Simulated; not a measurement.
**NbN: relativity, spin-orbit coupling and the nucleus**

Aim: hold the cell of NbN and change the physics step by step: no relativity; spin-orbit coupling on; inner shells corrected to Dirac's equation.

Program: an electronic-structure code. Level of theory: DFT, at the level named in each step. These are calculated values, not measurements.

**1. The starting structure**

The structure is cubic, space group Fm-3m (No. 225). The conventional cell has a = 4.389 Å, b = 4.389 Å, c = 4.389 Å, α = 90.00°, β = 90.00°, γ = 90.00°. Around Nb (site symmetry m-3m) lie 6 N at 2.19 Å. N (site symmetry m-3m) is surrounded by 6 Nb at 2.19 Å.

As a file:

```cif
data_structure
_symmetry_space_group_name_H-M 'P 1'
_symmetry_Int_Tables_number 1
_cell_length_a 3.1035
_cell_length_b 3.1035
_cell_length_c 3.1035
_cell_angle_alpha 60.000
_cell_angle_beta 60.000
_cell_angle_gamma 60.000
_cell_volume 21.14
loop_
_atom_site_label
_atom_site_type_symbol
_atom_site_fract_x
_atom_site_fract_y
_atom_site_fract_z
_atom_site_occupancy
Nb1 Nb 0.50000 0.50000 0.50000 1
N1 N 0.00000 0.00000 0.00000 1
```

The geometry is a database entry used as it stands. It may stem from high pressure or temperature, or be incomplete, so it serves as a test cell.

Atoms are numbered in the order of the input: Nb1, N2.

**2. No relativity, LAPW**

Input file input.yaml:

```yaml
crystal:
  lattice:
    - [0.0, 2.1945, 2.1945]
    - [2.1945, 0.0, 2.1945]
    - [2.1945, 2.1945, 0.0]
  atoms:
    - { symbol: Nb, position: [0.5, 0.5, 0.5] }
    - { symbol: "N", position: [0.0, 0.0, 0.0] }
kpoints:
  mp_grid: { grid: [13, 13, 13] }
  band_path:
    path:
      - [0.0, 0.0, 0.0]
      - [0.5, 0.0, 0.5]
      - [0.625, 0.25, 0.625]
      - [0.375, 0.375, 0.75]
      - [0.0, 0.0, 0.0]
      - [0.5, 0.5, 0.5]
      - [0.5, 0.25, 0.75]
      - [0.5, 0.0, 0.5]
    npoints: 5
scf:
  occupations: { method: fermi_dirac, width: 0.08 }
hamiltonian:
  xc: pbe
  pseudopotentials:
    kind: all_electron
    lapw: { basis_error: 0.00025 }
    relativity: none
output:
  forces: true
  stress: true
  eigenvalues: true
```

On the command line:

```console
dft run input.yaml --threads 1 --pin off --max-ram 2048MiB --backend cpu --events-out ev --progress --plain --runs-dir out
```

Output (excerpt; [...] marks lines left out):

```text
LAPW: plane waves up to 9.794 Å⁻¹, error target 2.5e-4 eV per atom; N in spheres of 1.002 Å, 7 of its electrons in bands, Dirac shells []; Nb in spheres of 1.192 Å, 31 of its electrons in bands, Dirac shells []
[...]
Pseudopotentials: kind: all_electron
Pseudopotential: Nb, LAPW, valence charge 31, Schrödinger's equation, point nucleus
Pseudopotential: N, LAPW, valence charge 7, Schrödinger's equation, point nucleus
Functional definition: PBE
[...]
Crystal: 2 atoms, lattice volume = 21.137 Å³
Basis set: ecut = 365.4838675296096 eV, 331 PW (Γ), exchange–correlation at level 2
Bands: 23, of which v1, the nominal top of the filled ones, is band 19 counted from 1 (18 counted from 0)
Symmetry: 48 space group operations
Space group: Fm-3m (ITA 225), of the structure as read, at distance tolerance 2.8e-5 Å
k-points: 84 of 2197
[...]
SCF iter   1: F=—  HF=-103684.007073 eV  |F-HF|=—  |Δ(HF+E_count)|=         —  Δρ=1.69e-1  dr2=7.40e0  ethr=1.95e-2  ⟨swp⟩=2.0  Hψ=23223  notcnv=0
[...]
the basis was enlarged: its passes take 483.3 KiB over the memory plan, 1 of 1 planned eigensolver slots
[...]
SCF iter  10: F=-103680.526201 eV  HF=-103680.526202 eV  |F-HF|=2.97e-8  |Δ(HF+E_count)|=   2.00e-7  Δρ=1.17e-5  dr2=3.58e-8  ethr=1.71e-9  ⟨swp⟩=2.0  Hψ=6354  notcnv=0
[...]
NSCF: frozen V_eff on 36 k-points
SCF converged after 10 iterations
Free energy (F): -103680.526201 eV
[...]
E sigma→0 (E₀):  -103680.517098 eV
Entropy (-TS):   -0.018207 eV (-9.103 meV/atom)
Fermi energy:    22.447406 eV
[...]
--- Forces (eV/Å), atoms counted from 1 ---
  atom   1  Nb     0.00000000    -0.00000000    -0.00000000
  atom   2  N     -0.00000000     0.00000000     0.00000000
[...]
--- Stress (GPa, compression-positive) ---
       10.350105       0.000000      -0.000000
        0.000000      10.350105      -0.000000
       -0.000000      -0.000000      10.350105
  P = ⅓ Tr σ = 10.3501 GPa (103.501 kbar)
--- Band table (eV; the first three rows and the last of 84) ---
[...]
```

It took 32 s on 1 thread of Arm Neoverse V1, shared host; peak memory 0.47 GiB.

This run gives: pressure 10.35 GPa; no gap.

**3. Spin-orbit coupling on, LAPW**

input.yaml, as its differences from that of step 2:

```diff
@@ -25,6 +25,3 @@
   xc: pbe
-  pseudopotentials:
-    kind: all_electron
-    lapw: { basis_error: 0.00025 }
-    relativity: none
+  pseudopotentials: { kind: all_electron, lapw: { basis_error: 0.00025 } }
 output:
@@ -33 +30,4 @@
   eigenvalues: true
+magnetization:
+  noncollinear: true
+  spin_orbit: true
```

On the command line:

```console
dft run input.yaml --threads 1 --pin off --max-ram 2048MiB --backend cpu --events-out ev --progress --plain --runs-dir out
```

Output:

```text
LAPW: plane waves up to 9.799 Å⁻¹, error target 2.5e-4 eV per atom; Dirac's equation on spinors; N in spheres of 1.002 Å, 7 of its electrons in bands; Nb in spheres of 1.192 Å, 31 of its electrons in bands
Engine: dft
[... 1 set-up line as earlier in the session ...]
Pseudopotential: Nb, LAPW, valence charge 31, Dirac's equation, gaussian nucleus
Pseudopotential: N, LAPW, valence charge 7, Dirac's equation, gaussian nucleus
[... 1 set-up line as earlier in the session ...]
  parameter kappa = 0.804
  parameter beta = 0.06672455060314922
  exchange = pbe_x(kappa = kappa, mu = beta*pi^2/3)
  correlation = pbe_c(beta = beta)
non-collinear run that drives no moment, with spin-orbit: no starting moment large enough to seed its density (crystal.atoms[].spin), no starting occupations that ask for one, no magnetisation constraint and no magnetic field, so the semilocal B_xc is pinned to zero
Crystal: 2 atoms, lattice volume = 21.137 Å³
Basis set: ecut = 365.82928685903374 eV, 331 PW (Γ), exchange–correlation at level 2
Bands: 46, of which v1, the nominal top of the filled ones, is band 38 counted from 1 (37 counted from 0)
Symmetry: 48 space group operations + 48 with time reversal
Magnetic group: BNS 225.117 (UNI 1619), of the structure as read, at distance tolerance 2.8e-5 Å
k-points: 84 of 2197
Non-local potential: Nb, projectors of the file, none
Non-local potential: N, projectors of the file, none
Initial density: superposition of atomic densities (chi_scale 0.1, normalization cell, long waves kept (reshape's long-wave potential 0.00 eV rms))
Initial wavefunctions: plane waves of lowest kinetic energy (no species holds an atomic orbital)
Functional: x = pbe(κ = 0.804, μ = 0.2195149727645171), c = pbe(β = 0.06672455060314922)
iter 1 solved again at ethr=1.88e-2 eV; its pass at ethr=1.00e-1 eV (dr2=7.14e0 eV) is discarded
SCF iter   1: F=—  HF=-105454.814124 eV  |F-HF|=—  |Δ(HF+E_count)|=         —  Δρ=1.66e-1  dr2=7.14e0  dr2_m=0.00e0 (ungated)  ethr=1.88e-2  |M|=0.00e0 ∫|m|=0.00e0 μB  β_m=0.30  ⟨swp⟩=2.0  Hψ=46473  notcnv=0
automatic band count: the SCF goes on with 54 bands, as 46 were too few: the levels above may hold too much charge
preconditioner: auto → Kerker (q_TF=auto, 3.008 Å⁻¹)  [metal: Δε(μ)=0.039 eV  Ē_g=16.751 eV  σ=0.080 eV  W_gap=0.12  n_scr=14 (ndim 8)  ℏωp=25.5 eV  f_vac=0.000  D(μ)=0.89/eV (n_scr^D=8)]
spin=Noncollinear: Kerker preconditioning applied to the charge; magnetization (m_x, m_y, m_z) channels mix plain (no charge-response kernel on spin).
SCF iter   2: F=—  HF=-105451.872644 eV  |F-HF|=—  |Δ(HF+E_count)|=    2.94e0  Δρ=7.92e-2  dr2=1.76e0  dr2_m=0.00e0 (ungated)  ethr=1.88e-2  |M|=0.00e0 ∫|m|=0.00e0 μB  β_m=0.36  ⟨swp⟩=2.0  Hψ=12180  notcnv=0
SCF iter   3: F=—  HF=-105451.464774 eV  |F-HF|=—  |Δ(HF+E_count)|=   4.08e-1  Δρ=3.84e-2  dr2=4.33e-1  dr2_m=0.00e0 (ungated)  ethr=4.63e-3  |M|=0.00e0 ∫|m|=0.00e0 μB  β_m=0.68  ⟨swp⟩=2.0  Hψ=12925  notcnv=0
iter 4 solved again at ethr=1.01e-4 eV; its pass at ethr=1.14e-3 eV (dr2=3.83e-2 eV) is discarded
SCF iter   4: F=—  HF=-105451.416741 eV  |F-HF|=—  |Δ(HF+E_count)|=         —  Δρ=1.14e-2  dr2=3.83e-2  dr2_m=0.00e0 (ungated)  ethr=1.01e-4  |M|=0.00e0 ∫|m|=0.00e0 μB  β_m=0.78  ⟨swp⟩=2.0  Hψ=20880  notcnv=0
the basis was enlarged: its passes take 8.9 MiB over the memory plan, 1 of 1 planned eigensolver slots
SCF iter   5: F=—  HF=-105451.417332 eV  |F-HF|=—  |Δ(HF+E_count)|=   5.91e-4  Δρ=3.33e-3  dr2=1.57e-3  dr2_m=0.00e0 (ungated)  ethr=1.01e-4  |M|=0.00e0 ∫|m|=0.00e0 μB  β_m=0.76  ⟨swp⟩=2.0  Hψ=12621  notcnv=0
SCF iter   6: F=—  HF=-105451.416272 eV  |F-HF|=—  |Δ(HF+E_count)|=   1.06e-3  Δρ=8.27e-4  dr2=9.52e-5  dr2_m=0.00e0 (ungated)  ethr=4.14e-6  |M|=0.00e0 ∫|m|=0.00e0 μB  β_m=0.80  ⟨swp⟩=2.0  Hψ=12614  notcnv=0
SCF iter   7: F=—  HF=-105451.416274 eV  |F-HF|=—  |Δ(HF+E_count)|=   1.36e-6  Δρ=3.51e-4  dr2=3.06e-5  dr2_m=0.00e0 (ungated)  ethr=2.50e-7  |M|=0.00e0 ∫|m|=0.00e0 μB  β_m=0.90  ⟨swp⟩=2.0  Hψ=12614  notcnv=0
SCF iter   8: F=—  HF=-105451.416267 eV  |F-HF|=—  |Δ(HF+E_count)|=   6.38e-6  Δρ=9.14e-5  dr2=2.26e-6  dr2_m=0.00e0 (ungated)  ethr=8.04e-8  |M|=0.00e0 ∫|m|=0.00e0 μB  β_m=0.95  ⟨swp⟩=2.0  Hψ=12614  notcnv=0
SCF iter   9: F=-105451.416267 eV  HF=-105451.416267 eV  |F-HF|=3.47e-8  |Δ(HF+E_count)|=   6.61e-7  Δρ=1.90e-5  dr2=7.01e-8  dr2_m=0.00e0 (ungated)  ethr=5.94e-9  |M|=0.00e0 ∫|m|=0.00e0 μB  ⟨swp⟩=2.0  Hψ=12614  notcnv=0
SCF 1 converged in 9 iterations: F = -105451.416267 eV  dr2 = 7.01e-8
NSCF: frozen V_eff on 36 k-points
SCF converged after 9 iterations
Magnetization: |M| = 0.0000 μB,  M = (+0.0000, +0.0000, +0.0000) μB
Absolute magnetization: 0.0000 μB (∫|m|)
  site 0: m = (+0.0000, +0.0000, +0.0000) μB, |m| = 0.0000 μB  (R = 1.19 Å)
  site 1: m = (+0.0000, +0.0000, +0.0000) μB, |m| = 0.0000 μB  (R = 1.00 Å)
Free energy (F): -105451.416267 eV
Harris-Foulkes:  -105451.416267 eV  (|F-HF|=3.47e-8)
Internal energy: -105451.398892 eV  (E = F + TS)
E sigma→0 (E₀):  -105451.407579 eV
Entropy (-TS):   -0.017375 eV (-8.688 meV/atom)
Fermi energy:    22.565998 eV
--- Per-component energies (eV) ---
  E_band       = -5162.740973
  E_kinetic    = 109099.984956
  E_xc         = -3429.924534
  E_electrostatic = -211121.459313  (all electrons and nuclei)
  E_smearing   = -0.017375  (= −TS)
  E_closure    = 0.000000  (closes the sum)
  E_atoms      = -105430.911741  (free atoms, spherical and without spin; not in F)
  Σ components = -105451.416267   (vs F -105451.416267, Δ=0.00e0)
  Basis errors (estimates in eV, not in F): energy 9.6e-5 per atom: plane waves 8.5e-5 (4.6e-5 summed), levels above the bands 1.4e-89, relativity 2.2e-8, radial functions 1.0e-5, core shells 4.4e-13; eigenvalues (radial functions only) 9.9e-6; not estimated: angular momenta, meshes, grids; target (lapw.basis_error) 2.5e-4; muffin-tin radii N 1.002 Å, Nb 1.192 Å
--- Forces (eV/Å), atoms counted from 1 ---
  atom   1  Nb    -0.00000000    -0.00000000     0.00000000
  atom   2  N      0.00000000    -0.00000000    -0.00000000
  max |Σ_I F_I| component: 2.72e-24 eV/Å
--- Stress (GPa, compression-positive) ---
        7.078565       0.000000       0.000000
        0.000000       7.078565       0.000000
        0.000000       0.000000       7.078565
  P = ⅓ Tr σ = 7.0786 GPa (70.786 kbar)
--- Band table (eV; the first three rows and the last of 84) ---
  k-point 0: bands = ["-414.0359", "-414.0359", "-355.4890", "-355.4890", "-332.5746", "-332.5746", "-317.0609", "-317.0609", "-317.0609", "-317.0609", "-173.2626", "-173.2626", "-173.2626", "-173.2626", "-170.3784", "-170.3784", "-170.3784", "-170.3784", "-170.3662", "-170.3662", "-33.8110", "-33.8110", "-10.9519", "-10.9519", "-8.8007", "-8.8007", "-8.8007", "-8.8007", "4.9234", "4.9234", "19.1569", "19.1569", "19.2311", "19.2311", "19.2311", "19.2311", "20.5045", "20.5045", "20.5045", "20.5045", "20.6034", "20.6034", "22.4226", "22.4226", "22.4226", "22.4226", "25.8217", "25.8217", "31.9295", "31.9295", "45.2361", "45.2361", "45.2361", "45.2361"]
  k-point 1: bands = ["-414.0359", "-414.0359", "-355.4890", "-355.4890", "-332.5746", "-332.5746", "-317.0609", "-317.0609", "-317.0609", "-317.0609", "-173.2626", "-173.2626", "-173.2626", "-173.2626", "-170.3784", "-170.3784", "-170.3784", "-170.3784", "-170.3662", "-170.3662", "-33.8032", "-33.8032", "-10.9743", "-10.9743", "-8.8504", "-8.8504", "-8.8064", "-8.8064", "5.0536", "5.0536", "18.5294", "18.5294", "18.6776", "18.6776", "18.6975", "18.6975", "20.7326", "20.7326", "20.7542", "20.7542", "20.9089", "20.9089", "23.0158", "23.0158", "23.0158", "23.0158", "26.1713", "26.1713", "32.3185", "32.3185", "43.9814", "43.9814", "44.5485", "44.5485"]
  k-point 2: bands = ["-414.0359", "-414.0359", "-355.4890", "-355.4890", "-332.5746", "-332.5746", "-317.0609", "-317.0609", "-317.0609", "-317.0609", "-173.2626", "-173.2626", "-173.2626", "-173.2626", "-170.3784", "-170.3784", "-170.3784", "-170.3784", "-170.3662", "-170.3662", "-33.7815", "-33.7815", "-11.0392", "-11.0392", "-8.9815", "-8.9815", "-8.8221", "-8.8221", "5.4185", "5.4185", "17.3132", "17.3132", "17.7662", "17.7662", "17.7701", "17.7701", "21.2061", "21.2061", "21.2123", "21.2123", "21.3872", "21.3872", "24.3021", "24.3021", "24.3051", "24.3051", "27.0244", "27.0244", "33.3244", "33.3244", "41.9630", "41.9630", "42.6955", "42.6955"]
  k-point 83: bands = ["-414.0359", "-414.0359", "-355.4890", "-355.4890", "-332.5746", "-332.5746", "-317.0609", "-317.0609", "-317.0609", "-317.0609", "-173.2626", "-173.2626", "-173.2626", "-173.2626", "-170.3784", "-170.3784", "-170.3784", "-170.3784", "-170.3662", "-170.3662", "-33.6290", "-33.6290", "-11.4259", "-11.4259", "-9.4682", "-9.4682", "-9.2724", "-9.2724", "6.2811", "6.2811", "15.7755", "15.7755", "16.4433", "16.4433", "16.5979", "16.5979", "22.0774", "22.0774", "22.8425", "22.8425", "25.3346", "25.3346", "26.0808", "26.0808", "27.2703", "27.2703", "33.8429", "33.8429", "34.3945", "34.3945", "34.7750", "34.7750", "38.6348", "38.6348"]
```

Run time: 5.2 min. Hardware: 1 thread of Arm Neoverse V1, shared host; peak memory 0.72 GiB.

In short: pressure 7.08 GPa; no gap.

Levels at the path's labelled points, in eV from the Fermi level:

```
point  band 35  band 36  band 37  band 38  band 39  band 40  band 41
    Γ    -3.33    -3.33    -2.06    -2.06    -2.06    -2.06    -1.96
    X    -4.08    -4.08    -3.95    -3.95     1.60     1.60     2.75
    U    -5.65    -5.65    -1.93    -1.93     1.99     1.99     2.18
    K    -5.65    -5.65    -1.93    -1.93     1.99     1.99     2.18
    Γ    -3.33    -3.33    -2.06    -2.06    -2.06    -2.06    -1.96
    L    -7.09    -7.09     1.47     1.47     1.49     1.49     2.00
    W    -5.96    -5.96    -0.14    -0.14    -0.10    -0.10     2.81
    X    -4.08    -4.08    -3.95    -3.95     1.60     1.60     2.75
```

**4. Spin-orbit coupling on, PAW**

input.yaml, as its differences from that of step 3:

```diff
@@ -25,3 +25,3 @@
   xc: pbe
-  pseudopotentials: { kind: all_electron, lapw: { basis_error: 0.00025 } }
+  pseudopotentials: { kind: paw_fr }
 output:
@@ -30,2 +30,3 @@
   eigenvalues: true
+  efg: { contact_densities: true }
 magnetization:
```

On the command line:

```console
dft run input.yaml --threads 1 --pin off --max-ram 2048MiB --backend cpu --events-out ev --progress --plain --runs-dir out
```

Output (excerpt; [...] marks lines left out):

```text
[...]
Pseudopotentials: kind: paw_fr
Pseudopotential: Nb, paw_fr, valence charge 13, recommended cutoff 420 eV (normal)#standard-fr
Pseudopotential: N, paw_fr, valence charge 5, recommended cutoff 420 eV (normal)#standard-fr
[... 1 set-up line as earlier in the session ...]
[...]
non-collinear run that drives no moment, with spin-orbit: no starting moment large enough to seed its density (crystal.atoms[].spin), no starting occupations that ask for one, no magnetisation constraint and no magnetic field, so the semilocal B_xc is pinned to zero
Crystal: 2 atoms, lattice volume = 21.137 Å³
Basis set: ecut = 420 eV, 411 PW (Γ), exchange–correlation on 48×48×48 points (8 copies of the dense FFT grid, shifted against one another)
Bands: 26, of which v1, the nominal top of the filled ones, is band 18 counted from 1 (17 counted from 0)
[... 1 set-up line as earlier in the session ...]
[...]
Free energy (F): -4939.213590 eV
[...]
E sigma→0 (E₀):  -4939.204880 eV
Entropy (-TS):   -0.017420 eV (-8.710 meV/atom)
Fermi energy:    20.681513 eV
[...]
--- Forces (eV/Å), atoms counted from 1 ---
  atom   1  Nb     0.00000000    -0.00000000     0.00000000
  atom   2  N     -0.00000000     0.00000000     0.00000000
[...]
--- Stress (GPa, compression-positive) ---
        7.121842      -0.000000       0.000000
       -0.000000       7.121842       0.000000
        0.000000      -0.000000       7.121842
  P = ⅓ Tr σ = 7.1218 GPa (71.218 kbar)
--- PAW observables at the nuclei: V_zz in 10²¹ V/m², potentials from the cell's mean, atoms counted from 1 ---
  atom   1  Nb V_zz =    -0.000000   η = 0.0000   by run symmetry: forbidden
            electrostatic potential = -6147.764647 V   contact ρ = 541729.445786 e/Å³
  atom   2  N  V_zz =    -0.000000   η = 0.0000   by run symmetry: forbidden
            electrostatic potential = -526.304071 V   contact ρ = 1414.452813 e/Å³
--- Band table (eV; the first three rows and the last of 84) ---
[...]
```

It took 22 s on 1 thread of Arm Neoverse V1, shared host; peak memory 0.5 GiB.

In short: pressure 7.12 GPa; no gap.

**5. Inner shells corrected to Dirac's equation, LAPW**

Input file input.yaml:

```yaml
crystal:
  lattice:
    - [0.0, 2.1945, 2.1945]
    - [2.1945, 0.0, 2.1945]
    - [2.1945, 2.1945, 0.0]
  atoms:
    - { symbol: Nb, position: [0.5, 0.5, 0.5] }
    - { symbol: "N", position: [0.0, 0.0, 0.0] }
kpoints:
  mp_grid: { grid: [13, 13, 13] }
scf:
  occupations: { method: fermi_dirac, width: 0.08 }
hamiltonian:
  xc: pbe
  pseudopotentials:
    kind: all_electron
    lapw: { basis_error: 0.00025 }
    dirac_shells: { Nb: ["3p", "3d"] }
output:
  forces: true
  stress: true
  eigenvalues: true
```

On the command line:

```console
dft run input.yaml --threads 1 --pin off --max-ram 2048MiB --backend cpu --events-out ev --progress --plain --runs-dir out
```

Output (excerpt; [...] marks lines left out):

```text
LAPW: plane waves up to 9.786 Å⁻¹, error target 2.5e-4 eV per atom; small_component_spin mean_spin; N in spheres of 1.003 Å, 7 of its electrons in bands, Dirac shells []; Nb in spheres of 1.191 Å, 31 of its electrons in bands, Dirac shells [2p, 3p, 3d]
[...]
[... 1 set-up line as earlier in the session ...]
Pseudopotential: Nb, LAPW, valence charge 31, Koelling and Harmon's equation with Dirac's for 2p 3p 3d, gaussian nucleus
Pseudopotential: N, LAPW, valence charge 7, Koelling and Harmon's equation, gaussian nucleus
[... 1 set-up line as earlier in the session ...]
[...]
Crystal: 2 atoms, lattice volume = 21.137 Å³
Basis set: ecut = 364.8874646183103 eV, 331 PW (Γ), exchange–correlation at level 2
Bands: 23, of which v1, the nominal top of the filled ones, is band 19 counted from 1 (18 counted from 0)
[... 1 set-up line as earlier in the session ...]
[...]
SCF iter   1: F=—  HF=-105454.534513 eV  |F-HF|=—  |Δ(HF+E_count)|=         —  Δρ=1.66e-1  dr2=7.14e0  ethr=1.88e-2  ⟨swp⟩=2.0  Hψ=23278  notcnv=0
[...]
the basis was enlarged: its passes take 532.1 KiB over the memory plan, 1 of 1 planned eigensolver slots
[...]
SCF iter  10: F=-105451.134090 eV  HF=-105451.134090 eV  |F-HF|=6.07e-8  |Δ(HF+E_count)|=   2.56e-7  Δρ=1.39e-5  dr2=5.57e-8  ethr=1.98e-9  ⟨swp⟩=2.0  Hψ=6353  notcnv=0
[...]
SCF converged after 10 iterations
Free energy (F): -105451.134090 eV
[...]
E sigma→0 (E₀):  -105451.125395 eV
Entropy (-TS):   -0.017391 eV (-8.695 meV/atom)
Fermi energy:    22.566175 eV
[...]
--- Forces (eV/Å), atoms counted from 1 ---
  atom   1  Nb     0.00000000    -0.00000000     0.00000000
  atom   2  N     -0.00000000    -0.00000000    -0.00000000
[...]
--- Stress (GPa, compression-positive) ---
        7.080603       0.000000      -0.000000
        0.000000       7.080603       0.000000
       -0.000000       0.000000       7.080603
  P = ⅓ Tr σ = 7.0806 GPa (70.806 kbar)
--- Band table (eV; the first three rows and the last of 84) ---
[...]
```

Run time: 29 s. Hardware: 1 thread of Arm Neoverse V1, shared host; peak memory 0.48 GiB.

Result: pressure 7.08 GPa; no gap.

**6. Comparison**

```
                                             run  pressure (GPa)  SCF cycles, by the record's count
                             no relativity, LAPW           10.35                                 10
                    spin-orbit coupling on, LAPW            7.08                                  9
                     spin-orbit coupling on, PAW            7.12                                  8
inner shells corrected to Dirac's equation, LAPW            7.08                                 10
```

**7. Results**

| quantity | value |
| --- | --- |
| pressure, no relativity, LAPW | 10.35 GPa |
| pressure, spin-orbit coupling on, LAPW | 7.08 GPa |
| pressure, inner shells corrected to Dirac's equation, LAPW | 7.08 GPa |

**Reading.** Going from no relativity to the scalar-relativistic run with inner shells corrected to Dirac's equation moves the pressure by -3.27 GPa; the heaviest element has Z = 41. From that run, spin-orbit coupling moves the pressure by less than 0.01 GPa. With spin-orbit coupling: in pressure, PAW differs from LAPW by +0.04 GPa.
